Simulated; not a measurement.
## Convergence test, CaSn

Theory: DFT PBE, scalar-relativistic, plane waves, PAW.

```
Ca Sn
1.0
     2.41376   -5.75365    0.00000
     2.41376    5.75365    0.00000
     0.00000    0.00000    4.38321
Ca Sn
2 2
Direct
  0.13331 0.86669 0.25000
  0.86669 0.13331 0.75000
  0.41565 0.58435 0.25000
  0.58435 0.41565 0.75000
```

```json
{"Γ-centred k-mesh": "10×10×10", "occupation rule": "Gaussian smearing, 0.1 eV", "spin treatment": "unpolarised", "valence charge of the PAW sets": "Ca 10, Sn 14"}
```

The atoms stay fixed while the plane-wave cutoff is varied. ΔE is the energy extrapolated to zero smearing, less that of the reference run (600 eV). The cell isn't necessarily relaxed at this level. Pressure is positive in compression and holds a correction for the finite cutoff (Pulay stress).

Question: Tried: 200, 250, 300, 350, 420, 500, 600 eV. From which plane-wave cutoff on does the energy per atom stay within 100, 10 and 1 meV of the reference?

Answer: 300 for 100 meV, 350 for 10 meV, 420 for 1 meV. The reference itself isn't shown to be converged. At 350 eV, where the energy is within 10 meV, force components already agree to within 0.002 eV/Å, where the largest force is 0.171 eV/Å.

```tsv
cutoff (eV)	ΔE (meV/atom)	P (GPa)	largest change of a force component (eV/Å)	plane waves at Γ
200	3255	0.09	0.245	787
250	367	0.76	0.127	1091
300	27.6	0.56	0.010	1435
350	1.87	0.47	0.002	1835
420	0.54	0.47	0.001	2373
500	0.07	0.47	0.000	3091
600	0.00	0.47	0.000	4067
```

Timing: 7 timed runs behind this (PBE single point; inputs of 4 atoms) needed 3.4 to 15 s of wall time each (median 6.4 s), on 2 threads (processor not recorded). The program was a development build.
